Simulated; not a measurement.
Runs of the program on ScAs. It takes space group Fm-3m (No. 225, cubic). Conventional cell: a = 5.464 Å, b = 5.464 Å, c = 5.464 Å, α = 90.00°, β = 90.00°, γ = 90.00°. As (site symmetry m-3m) has 6 Sc at 2.73 Å as nearest neighbours. Sc (site symmetry m-3m) has 6 As at 2.73 Å as nearest neighbours.

```tsv
task	level	cell	k mesh	smearing	q mesh	points for each segment of the path	atoms under strain	gap on the mesh (eV)	pressure (GPa)	relaxed volume (Å³/atom)
phonons	PBEsol	as given	6 × 6 × 6	fermi-dirac 0.05 eV	2 × 2 × 2	8	-	none	-	-
single point	RPBE	as given	8 × 8 × 8	gaussian 0.1 eV	-	-	-	none	(a)	-
relaxation of cell and atoms	BLYP+D3(BJ)	relaxed	8 × 8 × 8	fermi-dirac 0.05 eV	-	-	-	-	0.0	19.55
single point	LDA	as given	8 × 8 × 8	gaussian 0.1 eV	-	-	-	none	-5.3	-
elastic constants	PBEsol	as given	6 × 6 × 6	fermi-dirac 0.05 eV	-	-	relaxed	none	-2.5	-
elastic constants	LDA	as given	6 × 6 × 6	fermi-dirac 0.05 eV	-	-	relaxed	none	-5.3	-
phonons	LDA	as given	6 × 6 × 6	fermi-dirac 0.05 eV	2 × 2 × 2	8	-	none	-	-
relaxation of cell and atoms	BLYP+D4	relaxed	8 × 8 × 8	fermi-dirac 0.05 eV	-	-	-	-	0.0	20.15
```

Alike in all rows: potentials or basis built-in PAW; no spin polarisation; cutoff (eV) 420.

Problem. Fill in the values left out.

Solution. (a) 3.4.

Caveats: the PAW data sets come from PBE, with cores solved anew for the run's functional, which leaves a small shift of forces and pressure; the plane-wave basis is chosen anew once the cell has moved, so the energies of steps on either side of that aren't comparable (some runs); elastic constants of metals need much finer meshes, so these are rough (some runs); the cell is more than 3 GPa from zero pressure, which shifts response properties (some runs).

A k mesh can miss the band edges, and the runs leave out spin-orbit coupling on As.

A gap of «none» marks a metal or a gap under the smearing width.

Runs at the PBE level aren't shown here.

Time and hardware: 8 timed runs behind this took 1.4 to 15 s of wall time each (median 3.3 s), on 2 threads of AMD EPYC 9R14 (Zen 4) or Intel Xeon Platinum 8259CL (Skylake/Cascade Lake). Among them: LDA single point (2 atoms), 1.4 s; RPBE single point (2 atoms), 1.6 s; BLYP+D4 cell relaxation (2 atoms), 3.2 s; BLYP+D3(BJ) cell relaxation (2 atoms), 3.4 s; PBEsol phonon run, 9.4 s; LDA phonon run, 15 s. This isn't a like-for-like benchmark. The hosts were shared, and the program was a development build.
